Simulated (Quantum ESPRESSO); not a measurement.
# YS (Fm-3m) in Quantum ESPRESSO: single point with PBEsol

Aim: the single point of YS with PBEsol.

Everything below comes from runs of Quantum ESPRESSO 7.5. Logs are shortened: lines on timing, memory, paths and dates and some standing lists are left out, and cuts for length are marked.

## (1) Starting point

It takes space group Fm-3m (No. 225, cubic). Conventional cell: a = 5.487 Å, b = 5.487 Å, c = 5.487 Å, α = 90.00°, β = 90.00°, γ = 90.00°. Y (site symmetry m-3m) has 6 S at 2.74 Å as nearest neighbours. S (site symmetry m-3m) is surrounded by 6 Y at 2.74 Å.

## (2) Single point, PBEsol

The input, run.py:

```python
import numpy as np
from ase.calculators.espresso import Espresso, EspressoProfile
from ase.io import read

atoms = read('YS.cif')

input_data = {
    'control': {'calculation': 'scf', 'prefix': 'pwscf', 'outdir': './tmp', 'tprnfor': True, 'tstress': True, 'disk_io': 'nowf'},
    'system': {'ecutwfc': 45.0, 'ecutrho': 360.0, 'nbnd': 15, 'occupations': 'smearing', 'smearing': 'fd', 'degauss': 0.00367493},
    'electrons': {'conv_thr': 4e-10, 'electron_maxstep': 120, 'mixing_beta': 0.5},
}
pseudopotentials = {'S': 's_pbesol_v1.4.uspp.F.UPF', 'Y': 'y_pbesol_v1.4.uspp.F.UPF'}
profile = EspressoProfile(command='mpirun -n 2 pw.x -nk 2', pseudo_dir='pseudo')
dft = Espresso(profile=profile, input_data=input_data, pseudopotentials=pseudopotentials, kpts=(8, 8, 8), koffset=(0, 0, 0))
atoms.calc = dft

print(f'energy {atoms.get_potential_energy():.8f} eV')
print('forces (eV/A)')
print(np.round(atoms.get_forces(), 6))
print('stress (eV/A^3, Voigt)')
print(np.round(atoms.get_stress(), 8))
print(f'Fermi level {dft.get_fermi_level():.4f} eV')
```

The input, YS.cif:

```cif
data_YS
_cell_length_a 3.88010704
_cell_length_b 3.88010704
_cell_length_c 3.88010704
_cell_angle_alpha 60.00000000
_cell_angle_beta 60.00000000
_cell_angle_gamma 60.00000000
_space_group_name_H-M_alt 'P1'
_space_group_name_Hall 'P 1'
_space_group_IT_number 1
loop_
_space_group_symop_operation_xyz
'x,y,z'
loop_
_atom_site_label
_atom_site_type_symbol
_atom_site_symmetry_multiplicity
_atom_site_Wyckoff_symbol
_atom_site_fract_x
_atom_site_fract_y
_atom_site_fract_z
_atom_site_occupancy
Y1 Y 1 a 0.5000000000 0.5000000000 0.5000000000 1
S1 S 1 a 0.0000000000 0.0000000000 0.0000000000 1
```

Potentials or basis: GBRV 1.5 PBEsol.

Launch:

```console
$ OMP_NUM_THREADS=1 python run.py
```

The log of the run:

```text
energy -1591.62149641 eV
forces (eV/A)
[[ 0.  0. -0.]
 [ 0.  0.  0.]]
stress (eV/A^3, Voigt)
[ 0.00948824  0.00948824  0.00948824  0.         -0.         -0.        ]
Fermi level 12.4681 eV
```

espresso.pwi:

```text
&CONTROL
   calculation      = 'scf'
   tstress          = .true.
   tprnfor          = .true.
   outdir           = './tmp'
   prefix           = 'pwscf'
   disk_io          = 'nowf'
   pseudo_dir       = 'pseudo'
/
&SYSTEM
   nbnd             = 15
   ecutwfc          = 45.0
   ecutrho          = 360.0
   occupations      = 'smearing'
   degauss          = 0.00367493
   smearing         = 'fd'
   ntyp             = 2
   nat              = 2
   ibrav            = 0
/
&ELECTRONS
   electron_maxstep = 120
   conv_thr         = 4e-10
   mixing_beta      = 0.5
/
&IONS
/
&CELL
/
&FCP
/
&RISM
/
ATOMIC_SPECIES
Y 88.90584 y_pbesol_v1.4.uspp.F.UPF
S 32.06 s_pbesol_v1.4.uspp.F.UPF

K_POINTS automatic
8 8 8  0 0 0

CELL_PARAMETERS angstrom
3.88010704000000 0.00000000000000 0.00000000000000
1.94005352000000 3.36027126604284 0.00000000000000
1.94005352000000 1.12009042201428 3.16809413179360

ATOMIC_POSITIONS angstrom
Y 3.8801070400 2.2401808440 1.5840470659  
S 0.0000000000 0.0000000000 0.0000000000
```

espresso.pwo:

```text
This program is part of the open-source Quantum ESPRESSO suite
     for quantum simulation of materials; please cite
         "P. Giannozzi et al., J. Phys.:Condens. Matter 21 395502 (2009);
         "P. Giannozzi et al., J. Phys.:Condens. Matter 29 465901 (2017);
         "P. Giannozzi et al., J. Chem. Phys. 152 154105 (2020);
     in publications or presentations arising from this work. More details at

Warning: card &CELL ignored
Warning: card &FCP ignored
Warning: card &RISM ignored

     Message from routine setup:
     using ibrav=0 with symmetry is DISCOURAGED, use correct ibrav instead

     K-points division:     npool     =       2
     Subspace diagonalization in iterative solution of the eigenvalue problem:
     a serial algorithm will be used

     G-vector sticks info
     --------------------
     sticks:   dense  smooth     PW     G-vecs:    dense   smooth      PW
     Sum        1345     673    211                32311    11311    1989

     Using Slab Decomposition

     bravais-lattice index     =            0
     lattice parameter (alat)  =       7.3323  a.u.
     unit-cell volume          =     278.7486 (a.u.)^3
     number of atoms/cell      =            2
     number of atomic types    =            2
     number of electrons       =        17.00
     number of Kohn-Sham states=           15
     kinetic-energy cutoff     =      45.0000  Ry
     charge density cutoff     =     360.0000  Ry
     scf convergence threshold =      4.0E-10
     mixing beta               =       0.5000
     number of iterations used =            8  plain     mixing
     Exchange-correlation= SLA  PW   PSX  PSC
                           (   1   4  10   8   0   0   0)

     celldm(1)=   7.332340  celldm(2)=   0.000000  celldm(3)=   0.000000
     celldm(4)=   0.000000  celldm(5)=   0.000000  celldm(6)=   0.000000

     crystal axes: (cart. coord. in units of alat)
               a(1) = (   1.000000   0.000000   0.000000 )
               a(2) = (   0.500000   0.866025   0.000000 )
               a(3) = (   0.500000   0.288675   0.816497 )

     reciprocal axes: (cart. coord. in units 2 pi/alat)
               b(1) = (  1.000000 -0.577350 -0.408248 )
               b(2) = (  0.000000  1.154701 -0.408248 )
               b(3) = (  0.000000  0.000000  1.224745 )

     PseudoPot. # 1 for Y  read from file:
     y_pbesol_v1.4.uspp.F.UPF
     Pseudo is Ultrasoft + core correction, Zval = 11.0
     Generated by new atomic code, or converted to UPF format
     Using radial grid of  885 points,  6 beta functions with:
                l(1) =   0
                l(2) =   0
                l(3) =   1
                l(4) =   1
                l(5) =   2
                l(6) =   2
     Q(r) pseudized with  8 coefficients,  rinner =    1.200   1.200   1.200
                                                       1.200   1.200

     PseudoPot. # 2 for S  read from file:
     s_pbesol_v1.4.uspp.F.UPF
     Pseudo is Ultrasoft + core correction, Zval =  6.0
     Generated by new atomic code, or converted to UPF format
     Using radial grid of  907 points,  6 beta functions with:
                l(1) =   0
                l(2) =   0
                l(3) =   1
                l(4) =   1
                l(5) =   2
                l(6) =   2
     Q(r) pseudized with  8 coefficients,  rinner =    1.300   1.300   1.300
                                                       1.300   1.300

     atomic species   valence    mass     pseudopotential
     Y                11.00    88.90584     Y ( 1.00)
     S                 6.00    32.06000     S ( 1.00)

     12 Sym. Ops., with inversion, found

   Cartesian axes

     site n.     atom                  positions (alat units)
         1        Y      tau(   1) = (   1.0000000   0.5773503   0.4082483  )
         2        S      tau(   2) = (   0.0000000   0.0000000   0.0000000  )

     number of k points=    65  Fermi-Dirac smearing, width (Ry)=  0.0037
                       cart. coord. in units 2pi/alat
        k(    1) = (   0.0000000   0.0000000   0.0000000), wk =   0.0039062
        k(    2) = (   0.0000000   0.0000000   0.1530931), wk =   0.0078125
        k(    3) = (   0.0000000   0.0000000   0.3061862), wk =   0.0078125
        k(    4) = (   0.0000000   0.0000000   0.4592793), wk =   0.0078125
        k(    5) = (   0.0000000   0.0000000  -0.6123724), wk =   0.0039062
        k(    6) = (   0.0000000   0.1443376  -0.0510310), wk =   0.0234375
[... 57 lines left out ...]
        k(   64) = (   0.2500000  -0.5773503  -0.5613414), wk =   0.0468750
        k(   65) = (   0.2500000  -0.5773503  -0.4082483), wk =   0.0234375

     Dense  grid:    32311 G-vectors     FFT dimensions: (  45,  45,  45)

     Smooth grid:    11311 G-vectors     FFT dimensions: (  32,  32,  32)

     Check: negative core charge=   -0.000001

     Initial potential from superposition of free atoms

     starting charge      16.9958, renormalised to      17.0000
     Starting wfcs are   17 randomized atomic wfcs

     Self-consistent Calculation

     iteration #  1     ecut=    45.00 Ry     beta= 0.50
     Davidson diagonalization with overlap
     ethr =  1.00E-02,  avg # of iterations =  4.2

     Threshold (ethr) on eigenvalues was too large:
     Diagonalizing with lowered threshold

     Davidson diagonalization with overlap
     ethr =  2.29E-04,  avg # of iterations =  4.4

     total energy              =    -116.97057752 Ry
     estimated scf accuracy    <       0.04404155 Ry

     iteration #  2     ecut=    45.00 Ry     beta= 0.50
     Davidson diagonalization with overlap
     ethr =  2.59E-04,  avg # of iterations =  2.0

     total energy              =    -116.98147372 Ry
     estimated scf accuracy    <       0.00349091 Ry

     iteration #  3     ecut=    45.00 Ry     beta= 0.50
     Davidson diagonalization with overlap
     ethr =  2.05E-05,  avg # of iterations =  3.9

     total energy              =    -116.98196462 Ry
     estimated scf accuracy    <       0.00053758 Ry

     iteration #  4     ecut=    45.00 Ry     beta= 0.50
     Davidson diagonalization with overlap
     ethr =  3.16E-06,  avg # of iterations =  4.3

     total energy              =    -116.98201316 Ry
     estimated scf accuracy    <       0.00005431 Ry

     iteration #  5     ecut=    45.00 Ry     beta= 0.50
     Davidson diagonalization with overlap
     ethr =  3.19E-07,  avg # of iterations =  2.7
[... 22 lines left out ...]
     total energy              =    -116.98203253 Ry
     estimated scf accuracy    <          1.2E-09 Ry

     iteration #  9     ecut=    45.00 Ry     beta= 0.50
     Davidson diagonalization with overlap
     ethr =  6.99E-12,  avg # of iterations =  6.2

     total energy              =    -116.98203254 Ry
     estimated scf accuracy    <          1.9E-09 Ry

     iteration # 10     ecut=    45.00 Ry     beta= 0.50
     Davidson diagonalization with overlap
     ethr =  6.99E-12,  avg # of iterations =  1.3

     total energy              =    -116.98203254 Ry
     estimated scf accuracy    <          4.9E-10 Ry

     iteration # 11     ecut=    45.00 Ry     beta= 0.50
     Davidson diagonalization with overlap
     ethr =  2.87E-12,  avg # of iterations =  2.1

     End of self-consistent calculation

          k = 0.0000 0.0000 0.0000 (  1411 PWs)   bands (ev):

   -30.7784 -10.7396 -10.7396 -10.7396  -2.6027   9.0897   9.0897   9.0897
    12.2807  12.2807  12.2807  13.1224  13.1224  13.7404  19.2440

          k = 0.0000 0.0000 0.1531 (  1423 PWs)   bands (ev):

   -30.7740 -10.8099 -10.7445 -10.7445  -2.4265   8.2702   8.6645   8.6645
    12.4403  12.5897  12.5897  13.8277  13.8277  14.5537  19.9489

          k = 0.0000 0.0000 0.3062 (  1405 PWs)   bands (ev):

   -30.7634 -10.9723 -10.7562 -10.7562  -1.9838   6.8768   7.9416   7.9416
    12.7776  13.3871  13.3871  15.4480  15.4480  16.0633  20.6744

          k = 0.0000 0.0000 0.4593 (  1423 PWs)   bands (ev):

   -30.7528 -11.1258 -10.7679 -10.7679  -1.5030   5.7743   7.4138   7.4138
    13.5239  14.5186  14.5186  16.2260  17.2977  17.2977  19.9637

          k = 0.0000 0.0000-0.6124 (  1404 PWs)   bands (ev):

   -30.7484 -11.1870 -10.7727 -10.7727  -1.2866   5.3503   7.2272   7.2272
    14.4629  15.1870  15.2806  15.2806  18.3382  18.8631  18.8634

          k = 0.0000 0.1443-0.0510 (  1423 PWs)   bands (ev):

   -30.7740 -10.8099 -10.7445 -10.7445  -2.4265   8.2702   8.6645   8.6645
    12.4403  12.5897  12.5897  13.8277  13.8277  14.5537  19.9489
[... 276 lines left out ...]
          k = 0.2500-0.5774 0.2041 (  1422 PWs)   bands (ev):

   -30.7437 -11.1047 -10.8705 -10.8078  -1.4929   5.9969   7.2506   7.4023
    13.6142  13.9874  15.7000  16.4353  16.8267  18.0020  19.9496

          k = 0.2500-0.5774 0.5103 (  1427 PWs)   bands (ev):

   -30.7417 -11.0325 -10.9422 -10.8267  -1.5992   6.3836   7.3306   7.4101
    13.4718  13.6951  15.3139  15.7770  16.9472  18.9081  20.1194

          k = 0.2500-0.5774-0.5613 (  1424 PWs)   bands (ev):

   -30.7403 -11.0285 -10.9317 -10.8521  -1.6780   6.6944   7.2437   7.5883
    12.3479  14.5143  15.5575  16.1203  16.2767  18.3701  19.7672

          k = 0.2500-0.5774-0.4082 (  1422 PWs)   bands (ev):

   -30.7398 -11.0077 -10.9749 -10.8336  -1.7115   6.8881   7.0793   7.7683
    11.8706  15.4544  15.6148  15.8929  16.1098  17.6124  19.6966

     the Fermi energy is    12.4681 ev

!    total energy              =    -116.98203254 Ry
     estimated scf accuracy    <          7.0E-13 Ry
     smearing contrib. (-TS)   =      -0.00069384 Ry
     internal energy E=F+TS    =    -116.98133869 Ry

     The total energy is F=E-TS. E is the sum of the following terms:
     one-electron contribution =     -11.05275077 Ry
     hartree contribution      =      13.14486513 Ry
     xc contribution           =     -35.78413605 Ry
     ewald contribution        =     -83.28931700 Ry

     convergence has been achieved in  11 iterations

     Forces acting on atoms (cartesian axes, Ry/au):

     atom    1 type  1   force =     0.00000000    0.00000000   -0.00000000
     atom    2 type  2   force =     0.00000000    0.00000000    0.00000000

     Total force =     0.000000     Total SCF correction =     0.000000

     Computing stress (Cartesian axis) and pressure

          total   stress  (Ry/bohr**3)                   (kbar)     P=      -15.20
  -0.00010334   0.00000000   0.00000000          -15.20        0.00        0.00
  -0.00000000  -0.00010334  -0.00000000           -0.00      -15.20       -0.00
   0.00000000   0.00000000  -0.00010334            0.00        0.00      -15.20

=------------------------------------------------------------------------------=
   JOB DONE.
=------------------------------------------------------------------------------=
```

Run time: 16 s. Hardware: 2 MPI ranks of Arm Neoverse V2, shared host; peak memory 0.22 GiB.

What came out:

```
Free energy            : -1591.6216 eV
Pressure               : -1.5 GPa
Band gap on the k mesh : none (metal or under the smearing width)
```

Levels at points of the mesh, in eV from the Fermi level:
```
             k point  band 5  band 6  band 7  band 8  band 9  band 10  band 11  band 12
  (0.00, 0.00, 0.00)  -15.07   -3.38   -3.38   -3.38   -0.19    -0.19    -0.19     0.65
 (0.00, 0.00, -0.50)  -13.75   -7.12   -5.24   -5.24    1.99     2.72     2.81     2.81
 (0.00, -0.50, 0.00)  -13.75   -7.12   -5.24   -5.24    1.99     2.72     2.81     2.81
(0.00, -0.50, -0.50)  -14.44   -5.51   -4.09   -4.09   -2.36     1.91     3.19     3.85
```
